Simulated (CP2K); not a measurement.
The system is NbRh.

```
CELL_PARAMETERS angstrom
2.84200 0.00000 0.00000
0.00000 2.84200 0.00000
0.00000 0.00000 3.80900
ATOMIC_POSITIONS crystal
Rh 0.50000 0.50000 0.50000
Nb 0.00000 0.00000 0.00000
```

| Quantity | Value |
| --- | --- |
| Program | CP2K 2026.2 |
| Task | single point |
| Functional | PBEsol |
| Potentials or basis | POTENTIAL_UZH Rh GTH-PBE-q17, Nb GTH-PBE-q13; TZVP-MOLOPT-PBE-GTH basis |
| Density cutoff | 6123 eV |
| k mesh | 9 × 9 × 7 |
| Occupations | fermi-dirac, width 0.05 eV |
| Spin | no spin polarisation |

On this cell: pressure 1.3 GPa; largest force under 0.003 eV/Å; band gap on the k mesh none (metal or under the smearing width).

The same run follows on a disturbed copy (atoms moved at random, drawn with an rms of 0.05 Å):

```
CELL_PARAMETERS angstrom
2.84200 0.00000 0.00000
0.00000 2.84200 0.00000
0.00000 0.00000 3.80900
ATOMIC_POSITIONS crystal
Rh 0.49796 0.49400 0.50008
Nb 0.99886 0.01433 0.98273
```

**Question.** What does the disturbed cell give?

**Answer.** The energy (extrapolated to zero smearing) moves by +13.0 meV/atom; pressure 1.9 GPa; largest force 0.632 eV/Å; band gap on the k mesh none (metal or under the smearing width).

Forces in eV/Å, atoms in the order of the input:
```
Rh   0.012  0.269 -0.572
Nb  -0.012 -0.268  0.572
```

Stress tensor (GPa, compression positive):
```
 0.70  0.00 -0.03
 0.00  0.59 -0.59
-0.03 -0.59  4.47
```

Caveats: the potentials were made for another functional, which shifts forces and pressure; the basis of atomic orbitals isn't converged, which shifts pressures, moduli and gaps.

Time and hardware: of two timed runs behind this (PBEsol single point; inputs of 2 atoms), the shorter took 99 s of wall time and the longer 2.1 min, on one thread of Arm Neoverse V2. Launch command: `OMP_NUM_THREADS=1 cp2k.psmp -i nbrh_scf.inp -o nbrh_scf.out`. The hosts were shared, so the times are rough.
